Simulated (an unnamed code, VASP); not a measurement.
## Cr in VASP and in the unnamed code

File INCAR:

```
PREC     = Accurate       # precision mode
ENCUT    = 520            # plane-wave cutoff, eV
EDIFF    = 1E-6           # SCF threshold, eV
ISMEAR   = 0              # smearing method
SIGMA    = 0.1            # smearing width, eV
LREAL    = F              # projectors in reciprocal space
LASPH    = T              # aspherical terms in the spheres
NELM     = 100            # most SCF steps
ALGO     = Normal         # electronic algorithm
ISIF     = 2              # what is computed and relaxed
LWAVE    = F              # write WAVECAR
LCHARG   = F              # write CHGCAR
GGA      = PE             # functional
NBANDS   = 12             # bands
```

Contents of KPOINTS:

```
Automatic mesh
0
Gamma
  20 20 20
```

The input POSCAR:

```
Cr
1.0
   -1.4518419962      1.4518419962      1.4518419962
    1.4518419962     -1.4518419962      1.4518419962
    1.4518419962      1.4518419962     -1.4518419962
Cr
1
Direct
    0.0000000000      0.0000000000      0.0000000000
```

Input for the unnamed code:

```yaml
crystal:
  lattice:
    - [-1.4518419962, 1.4518419962, 1.4518419962]
    - [1.4518419962, -1.4518419962, 1.4518419962]
    - [1.4518419962, 1.4518419962, -1.4518419962]
  atoms:
    - { symbol: Cr, position: [0.0, 0.0, 0.0] }
basis:
  ecutwfc: 420
kpoints:
  mp_grid: { grid: [20, 20, 20] }
hamiltonian:
  xc: pbe
scf:
  occupations: { method: gaussian, width: 0.1 }
output:
  forces: true
  stress: true
  eigenvalues: true
```

Alike in both runs: task single point; functional PBE; k mesh 20 × 20 × 20; occupations gaussian, width 0.1 eV; no spin polarisation.

|  | VASP | unnamed code |
| --- | --- | --- |
| version | VASP 6.6.1 | unnamed code |
| potentials or method | VASP PAW PBE potentials, release 64 (Cr_pv) | scalar-relativistic, plane waves, PAW |
| plane-wave cutoff (eV) | 520 | 420 |
| valence electrons in the cell | 12 | 14 |

|  | VASP | unnamed code | unnamed code less VASP |
| --- | --- | --- | --- |
| gap on the k mesh at the Fermi level (eV) | none | none | - |
| pressure (GPa) | -13.7 | -13.3 | +0.42 |

A gap of «none» marks a metal or a gap that the smearing closes. The two sets of potentials don't hold the same shells in valence.

Caveats: the run has no spin polarisation. Spin polarisation is off, so any magnetic state and its effect on volume and gap are missing.

Run times:

- unnamed code: 2.8 s of wall time on 1 thread (processor not recorded), started by `dft run input.yaml --threads 1 --pin off --max-ram 2560MiB --backend cpu --events-out ev --progress --plain --runs-dir out`.

Each time is that of a single run on a host shared with other jobs, which can slow it. A run may also have computed things that aren't shown. The unnamed code was a development build.
